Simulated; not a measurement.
A crystal relaxed with r2SCAN has space group R-3c:H (No. 167) and a = 6.603 Å, c = 17.719 Å.

| atom | site | x | y | z |
| --- | --- | --- | --- | --- |
| In | 12c | 0.0000 | 0.0000 | 0.3544 |
| Xx | 18e | 0.2996 | 0.2996 | 0.2500 |

With r2SCAN the valence top lies at Γ–S₀ (0.45 of the way from Γ) and the conduction bottom at Γ, 1.01 eV higher; the smallest vertical gap, at Γ, is 1.24 eV. HSE06 gives an indirect gap of 1.39 eV, from Γ–S₀ (0.45 of the way from Γ) to Γ; the least direct gap is 1.62 eV at Γ. With PBE the valence top lies at Γ–S₀ (0.45 of the way from Γ) and the conduction bottom at Γ, 0.45 eV higher; the smallest vertical gap, at Γ, is 0.67 eV. Meshes: r2SCAN 6×6×6, HSE06 4×4×4, PBE 6×6×6. r2SCAN's ε∞ is 7.9 along x and y, 7.8 along z.

**Question.** Which element is Xx?
A. S
B. Te
C. Se
D. O

**Answer.** A. Xx is S: In2S3 (R-3c) from a database of computed structures. In is surrounded by 6 S at 2.57–2.71 Å; S is surrounded by 4 In at 2.57–2.71 Å.

No spin polarisation and no zero-point or thermal motion.

No spin-orbit coupling is included; it can move band edges with weight on the heavy atoms by tenths of an eV.

Where an edge lies off the special points, it is a point of the mesh or the k point where a search put PBE's edge or least direct gap, reused for the other functionals, whose own edges may lie a little apart; PBE's own value is read along its path and can be a few hundredths of an eV high.

For a response run the program warns that the ground state's bands aren't all converged, so ε∞ carries an extra error.

Run times: 8 timed runs behind this (inputs of 10 atoms) needed 9.8 s to 2.2 min of wall time each (median 29 s), on 2 threads of AMD EPYC 7R13 (Zen 3), plus one NVIDIA H100 GPU for 3 of the runs. Among them: PBE band structure, 14 s on 2 threads; PBE relaxation, 18 s on 2 threads; r2SCAN relaxation, 39 s on 2 threads; HSE06 single point, 2.1 min on one NVIDIA H100 GPU, with 2 threads. This isn't a like-for-like benchmark. The hosts were shared, and the program was a development build.
